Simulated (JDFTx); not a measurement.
Here is a JDFTx 1.7.0 (patched build) calculation.

Contents of AlAs.in:

```
lattice \
    0.0000000000     2.8304000000     2.8304000000 \
    2.8304000000     0.0000000000     2.8304000000 \
    2.8304000000     2.8304000000     0.0000000000
latt-scale 1.889726124626 1.889726124626 1.889726124626
coords-type Lattice
ion As     0.7500000000     0.7500000000     0.7500000000 1
ion Al     0.0000000000     0.0000000000     0.0000000000 1

ion-species pseudo/As.upf
ion-species pseudo/Al.upf
elec-cutoff 42 336
elec-ex-corr gga-PBE
van-der-waals D3
kpoint-folding 8 8 8
elec-smearing Fermi 0.0018374661
elec-n-bands 15
electronic-SCF nIterations 100 energyDiffThreshold 1e-09
electronic-minimize nIterations 30 energyDiffThreshold 1e-7
forces-output-coords Cartesian
lattice-minimize nIterations 40 energyDiffThreshold 1e-6

dump-name run.$VAR
dump End Ecomponents EigStats BandEigs Kpoints Forces Stress ElecDensity Dtot KEdensity
```

Potentials or basis: PseudoDojo-SR-PBE-0.5-standard.

Run with:

```bash
$ jdftx -c 1 -i AlAs.in -o AlAs.out
```

Question: What does it give for the relaxed volume?

Answer: 23.07 Å³/atom.

Question: Estimate the band gap on the k mesh.

Answer: 1.47 eV, indirect (least direct gap 1.91 eV).

The path:
```tsv
step	energy change (eV)	largest force (eV/Å)	pressure (GPa)	volume (Å³)
1	0.0000	0.0000	1.27	45.35
2	-0.0009	0.0000	1.07	45.47
3	-0.0031	0.0000	0.03	46.11
4	-0.0031	0.0000	0.00	46.13
5	-0.0031	0.0000	0.00	46.13
```

A k mesh can miss the band edges. Zero-point motion and thermal expansion aren't in these numbers.

Timing: the PBE+D3 cell relaxation behind this (2 atoms in its input) took 3.3 min of wall time on one thread of Intel Xeon Platinum 8375C (Ice Lake). The host was shared with other jobs, which can slow a run.
